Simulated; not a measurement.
# BP: frozen-core PAW against all-electron methods

```
CELL_PARAMETERS angstrom
0.02269 2.28035 2.28035
2.28035 0.02269 2.28035
2.28035 2.28035 0.02269
ATOMIC_POSITIONS crystal
B 0.00000 0.00000 0.00000
P 0.75000 0.75000 0.75000
```

Atom numbers follow the list: B1, P2.

The conventional cell has a = 3.193 Å, b = 3.193 Å, c = 7.939 Å, α = 90.00°, β = 90.00°, γ = 120.00°. B (atom 1) is surrounded by 4 P at 1.96 to 1.98 Å. P (atom 2) is surrounded by 4 B at 1.96 to 1.98 Å.

The cell is COD entry 9008835, as deposited and not checked against the literature; nothing was relaxed. The listed cell was then made from it by scaling, straining or moving an atom.

All numbers are computed: DFT, PBE, PAW with the program's default frozen-core files, scalar-relativistic; DFT, PBE, all-electron LAPW, scalar-relativistic.

For PAW: a Γ-centred 15×15×15 k mesh, Fermi–Dirac smearing of 0.05 eV, cutoff 420 eV, no spin polarisation. LAPW targets a basis error of 1 meV/atom. The runs share mesh, smearing and spin set-up. Plane-wave (PAW) pressures include the program's estimate of the Pulay term.

Stress and pressure are positive in compression.

The change that made this cell: equal xy, yz and zx engineering shear strains of +1 %.

PAW results:

```
             quantity     PAW
       pressure (GPa)    1.19
      stress yz (GPa)   -2.03
      stress xz (GPa)   -2.03
      stress xy (GPa)   -2.03
force on B1, y (eV/Å)  -0.068
force on P2, y (eV/Å)   0.068
        band gap (eV)   1.224
```

(1) What does LAPW (all electrons) give for the same quantities?

## Answers

(1) 
| quantity | LAPW |
| --- | --- |
| pressure (GPa) | 1.15 |
| stress yz (GPa) | -2.03 |
| stress xz (GPa) | -2.03 |
| stress xy (GPa) | -2.03 |
| force on B1, y (eV/Å) | -0.068 |
| force on P2, y (eV/Å) | 0.068 |
| band gap (eV) | 1.227 |

Time and hardware: of two timed runs behind this (inputs of 2 atoms), the shorter took 12 s of wall time and the longer 40 s, on one thread of Intel Xeon Platinum 8375C (Ice Lake). Launch command: `dft run input.yaml --threads 1 --pin off --max-ram 3072MiB --backend cpu --events-out ev --progress --plain --runs-dir out`. The hosts were shared with other jobs. The program was a development build.
